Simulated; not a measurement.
# GeS: Wannier runs under varied settings

Aim: run 1 Wannier input for GeS as typed, and read from each log whether it ends well.

Program: an electronic-structure code. Level of theory: plane waves, PAW; settings as the input shows. These are calculated values, not measurements.

3 further runs of the same task are left out: 3 that didn't finish.

### Step 1. The system as given

It takes space group Pnma (No. 62, orthorhombic). The conventional cell has a = 10.608 Å, b = 3.608 Å, c = 4.422 Å, α = 90.00°, β = 90.00°, γ = 90.00°. Ge (site symmetry m) has 3 S at 2.42 to 2.44 Å as nearest neighbours. S (site symmetry m) is surrounded by 3 Ge at 2.42 to 2.44 Å.

Structure file:

```
CELL_PARAMETERS angstrom
10.60781 0.00000 0.00000
0.00000 3.60810 0.00000
0.00000 0.00000 4.42234
ATOMIC_POSITIONS crystal
Ge 0.12508 0.25000 0.12823
Ge 0.37492 0.75000 0.62823
Ge 0.62508 0.25000 0.37177
Ge 0.87492 0.75000 0.87177
S 0.84723 0.25000 0.51187
S 0.65277 0.75000 0.01187
S 0.34723 0.25000 0.98813
S 0.15277 0.75000 0.48813
```

Cell and atoms come from an earlier r2SCAN+rVV10 relaxation.

### Step 2. Try 1

File input.yaml:

```yaml
crystal:
  lattice:
    - [10.6078054202, 0.0, 0.0]
    - [0.0, 3.6081036216, 0.0]
    - [0.0, 0.0, 4.4223352564]
  atoms:
    - { symbol: Ge, position: [0.1250788433, 0.25, 0.1282278303] }
    - { symbol: Ge, position: [0.3749211567, 0.75, 0.6282278303] }
    - { symbol: Ge, position: [0.6250788433, 0.25, 0.3717721697] }
    - { symbol: Ge, position: [0.8749211567, 0.75, 0.8717721697] }
    - { symbol: S, position: [0.8472275933, 0.25, 0.5118733973] }
    - { symbol: S, position: [0.6527724067, 0.75, 0.0118733973] }
    - { symbol: S, position: [0.3472275933, 0.25, 0.9881266027] }
    - { symbol: S, position: [0.1527724067, 0.75, 0.4881266027] }
kpoints:
  mp_grid: { grid: [2, 6, 4] }
  band_path:
    path:
      - [[0.0, 0.0, 0.0], [0.5, 4.494652914045e-35, -1.72694533191e-34], [0.5, 0.5, 1.789232443365e-34], [1.063263359134e-50, 0.5, 3.516177775275e-34], [0.0, 0.0, 0.0], [-4.625068114392e-50, 3.500025188945e-50, 0.5], [0.5, 4.494652914045e-35, 0.5], [0.5, 0.5, 0.5], [-4.625068114392e-50, 0.5, 0.5], [-4.625068114392e-50, 3.500025188945e-50, 0.5]]
      - [[0.5, 4.494652914045e-35, -1.72694533191e-34], [0.5, 4.494652914045e-35, 0.5]]
      - [[1.063263359134e-50, 0.5, 3.516177775275e-34], [-4.625068114392e-50, 0.5, 0.5]]
      - [[0.5, 0.5, 1.789232443365e-34], [0.5, 0.5, 0.5]]
    npoints: 10
hamiltonian:
  xc: pbe
scf:
  occupations: { method: fixed }
  n_extra_bands: 6
output:
  forces: false
  stress: false
  eigenvalues: true
  wannier:
    kmesh: [2, 4, 4]
    projections: [{ species: Si, l: p }]
    minimise: true
    write_hr: true
    conv_tol: 1.0e-08
    max_iter: 1000
```

On the command line:

```
> dft run input.yaml --threads 4 --pin off --max-ram 5529MiB --backend cpu --events-out ev --progress --plain --runs-dir out
```

Log:

```text
Error: inconsistent input (output.wannier.projections[].species, crystal.atoms): output.wannier: Si is not a species of this cell
```

It took 0.04 s on 4 threads of Arm Neoverse V2, shared host; peak memory 0.076 GiB.

**Diagnosis.** Refused before any calculation. The projections name an element that isn't in the cell. To mend it, name an element of the cell.

### Step 3. Summary

| try | settings | ended | fault | time |
| --- | --- | --- | --- | --- |
| 1 | PBE, 0 functions, 2×4×4 | refused | the projections name an element that isn't in the cell | 0.04 s |

In words: 1 refused. No run passed without a fault or warning, so no result is quoted.
